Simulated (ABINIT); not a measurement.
# Si (P6/mmm) in ABINIT: a series of runs, part 2 of 2

ABINIT 10.8.3 (patched build). Earlier steps stand in the parts before.

## 4. Relaxation of cell and atoms, PBE+D2

run.abi

```
pp_dirpath "./"
pseudos "Si.GGA_PBE-JTH.xml"

acell 4.952108218 4.9521082181 4.6607343234
rprim
     1.0000000000     0.0000000000     0.0000000000
    -0.5000000000     0.8660254038     0.0000000000
     0.0000000000     0.0000000000     1.0000000000
ntypat 1
znucl 14
natom 1
typat 1
xcart
     0.0000000000     0.0000000000     0.0000000000 Angstrom
chkprim 0
chksymtnons 0
tolsym 1.0e-6

ecut 15.0
pawecutdg 30.0
pawxcdev 0

kptopt 1
ngkpt 12 12 11
nshiftk 1
shiftk 0.0 0.0 0.0

ixc 11
vdw_xc 5

nband 6
occopt 3
tsmear 0.00183747

nstep 100
tolvrs 1.0e-9

iomode 3
prtwf 0
prtden 0
prteig 0
prtebands 0
enunit 1

ionmov 22
ntime 60
tolmxf 0.0002
optcell 2
dilatmx 1.08
ecutsm 0.5
```

Potentials or basis: JTH PAW PBE v2.0.

On the command line:

```bash
abinit run.abi > log 2>&1
```

run.abo:

```text
.Version 10.8.3 of ABINIT
 Symmetries : space group P6/m m m (#191); Bravais hP (primitive hexag.)
================================================================================
 Values of the parameters that define the memory need of the present run
     intxc =       0    ionmov =      22      iscf =      17    lmnmax =       8
     lnmax =       4     mgfft =      20  mpssoang =       2    mqgrid =    3001
     natom =       1  nloc_mem =       2    nspden =       1   nspinor =       1
    nsppol =       1      nsym =      24    n1xccc =       1    ntypat =       1
    occopt =       3   xclevel =       2
       mpw =         357          nfft =        7200          nkpt =         114
 PAW method is used; the additional fine FFT grid is defined by:
   mgfftf=        30    nfftf =     24300
================================================================================
================================================================================

--------------------------------------------------------------------------------
------------- Echo of variables that govern the present computation ------------
--------------------------------------------------------------------------------
 -outvars: echo values of preprocessed input variables --------
            acell      4.9521082180E+00  4.9521082181E+00  4.6607343234E+00 Bohr
              amu      2.80855000E+01
          chkprim           0
      chksymtnons           0
          dilatmx      1.08000000E+00
             ecut      1.50000000E+01 Hartree
           ecutsm      5.00000000E-01 Hartree
           enunit           1
           ionmov          22
                       outvar_i_n : Printing only first  50 k-points.
              ixc          11
                       outvar_i_n : Printing only first  50 k-points.
         kptrlatt       12    0    0      0   12    0      0    0   11
          kptrlen      5.12680776E+01
            natom           1
            nband           6
            ngfft          20      20      18
          ngfftdg          30      30      27
             nkpt         114
            nstep         100
             nsym          24
            ntime          60
           ntypat           1
                       prtocc : prtvol=0, do not print more k-points.
           occopt           3
          optcell           2
        pawecutdg      3.00000000E+01 Hartree
         pawxcdev           0
           prtden           0
        prtebands           0
[... 438 lines left out ...]
 frms,max,avg= 0.0000000E+00 0.0000000E+00   0.000E+00  0.000E+00  0.000E+00 h/b

 cartesian forces (eV/Angstrom) at end:
    1     -0.00000000000000    -0.00000000000000    -0.00000000000000
 frms,max,avg= 0.0000000E+00 0.0000000E+00   0.000E+00  0.000E+00  0.000E+00 e/A
 length scales=  4.933819035891  4.933819036057  4.701545137482 bohr
              =  2.610864594742  2.610864594830  2.487950541100 angstroms
 Fermi (or HOMO) energy (eV) =   8.91094   Average Vxc (eV)= -11.15759
 Eigenvalues (   eV  ) for nkpt= 114  k points:
 kpt#   1, nband=  6, wtk=  0.00063, kpt=  0.0000  0.0000  0.0000 (reduced coord)
  -5.18587   16.52987   16.54860   19.53460   19.53460   21.65826
 prteigrs : prtvol=0 or 1, do not print more k-points.

--- !EnergyTerms
iteration_state     : {dtset: 1, itime: 4, icycle: 1, }
comment             : Components of total free energy in Hartree
kinetic             :  1.54664253332789E+00
hartree             :  3.97965935795428E-02
xc                  : -2.41615854391365E+00
Ewald energy        : -4.94409454178806E+00
psp_core            :  1.90982104764086E-01
local_psp           : -2.28554572667515E-01
PAW spherical_terms :  1.83609570242082E+00
VdWaals_dft_d       : -1.02302775233054E-02
internal            : -3.98552100180020E+00
'-kT*entropy'       : -8.71152338023544E-05
total_energy        : -3.98560811703400E+00
total_energy_eV     : -1.08453921897729E+02
...

--- !EnergyTermsDC
iteration_state     : {dtset: 1, itime: 4, icycle: 1, }
comment             : '"Double-counting" decomposition of free energy'
band_energy         :  4.91912285618599E-01
Ewald energy        : -4.94409454178806E+00
psp_core            :  1.90982104764086E-01
xc_dc               : -7.15089283627588E-01
PAW spherical_terms :  1.00100128613874E+00
VdWaals_dft_d       : -1.02302775233054E-02
internal            : -3.98551842641752E+00
'-kT*entropy'       : -8.71152338023544E-05
total_energy_dc     : -3.98560554165133E+00
total_energy_dc_eV  : -1.08453851817997E+02
...

--- !EnergyTermsWithPAWCore
iteration_state     : {dtset: 1, itime: 4, icycle: 1, }
comment             : 'Components of total free energy, including PAW core contributions'
Total energy        : -2.90034769717107E+02
Total energy DC     : -2.90034767141725E+02
Total energy (eV)   : -7.89224814353636E+03
Total energy DC (eV): -7.89224807345663E+03
...

 Cartesian components of stress tensor (hartree/bohr^3)
  sigma(1 1)= -1.38477608E-08  sigma(3 2)=  0.00000000E+00
  sigma(2 2)= -1.38479079E-08  sigma(3 1)=  0.00000000E+00
  sigma(3 3)= -1.96216513E-08  sigma(2 1)=  2.24650422E-14

-Cartesian components of stress tensor (GPa)         [Pressure=  4.6404E-04 GPa]
- sigma(1 1)= -4.07415190E-04  sigma(3 2)=  0.00000000E+00
- sigma(2 2)= -4.07419517E-04  sigma(3 1)=  0.00000000E+00
- sigma(3 3)= -5.77288912E-04  sigma(2 1)=  6.60944362E-10

== END DATASET(S) ==============================================================
================================================================================

 -outvars: echo values of variables after computation  --------
            acell      4.9338190359E+00  4.9338190361E+00  4.7015451375E+00 Bohr
           etotal     -3.9856055417E+00
            fcart     -0.0000000000E+00 -0.0000000000E+00 -0.0000000000E+00
            rprim      1.0000000000E+00  0.0000000000E+00  0.0000000000E+00
                      -4.9999999999E-01  8.6602540379E-01  0.0000000000E+00
                       0.0000000000E+00  0.0000000000E+00  1.0000000000E+00
           strten     -1.3847760835E-08 -1.3847907902E-08 -1.9621651295E-08
                       0.0000000000E+00  0.0000000000E+00  2.2465042234E-14
 Calculation completed.
```

What came out:

```
Free energy                                           : -108.4539 eV
Relaxed volume                                        : 14.69 Å³/atom
Relaxed cell                                          : a = 2.611 Å, b = 2.611 Å, c = 2.488 Å, α = 90.00°, β = 90.00°, γ = 120.00°
Space group after relaxing (to 0.05 Å)                : P6/mmm (No. 191)
Energy gained by relaxing                             : 1.8 meV/atom
Ionic steps                                           : 4
Pressure after relaxing                               : 0.0 GPa
Band gap on the k mesh                                : none (metal or under the smearing width)
Valence electrons inside the program's atomic spheres : Si 1.52 (radii [1.0104] Å)
```

Step by step:
```tsv
step	energy change (eV)	largest force (eV/Å)	pressure (GPa)	volume (Å³)
1	0.0000	0.0000	0.39	14.67
2	-0.0011	0.0000	0.15	14.69
3	-0.0018	0.0000	0.02	14.68
4	-0.0018	0.0000	0.00	14.69
```

Final structure:
```
CELL_PARAMETERS angstrom
2.61086 0.00000 0.00000
-1.30543 2.26108 0.00000
0.00000 0.00000 2.48795
ATOMIC_POSITIONS crystal
Si 0.00000 0.00000 0.00000
```

Caveat: pairwise dispersion overbinds metals, which lowers pressure and volume.

## 5. The runs side by side

| level | gap on the mesh (eV) | pressure (GPa) | relaxed volume (Å³/atom) |
| --- | --- | --- | --- |
| PBE+D3 | none | 0.0 | 14.77 |
| PBE+D3(BJ) | none | 0.0 | 14.45 |
| PBE+D2 | none | 0.0 | 14.69 |

Alike in all rows: task relaxation of cell and atoms; potentials or basis JTH PAW PBE v2.0; no spin polarisation; cell relaxed; k mesh 12 × 12 × 11; cutoff (eV) 408; smearing fermi-dirac 0.05 eV.

Caveats: pairwise dispersion overbinds metals, which lowers pressure and volume.

Absolute energies hang on the potentials; compare differences alone.
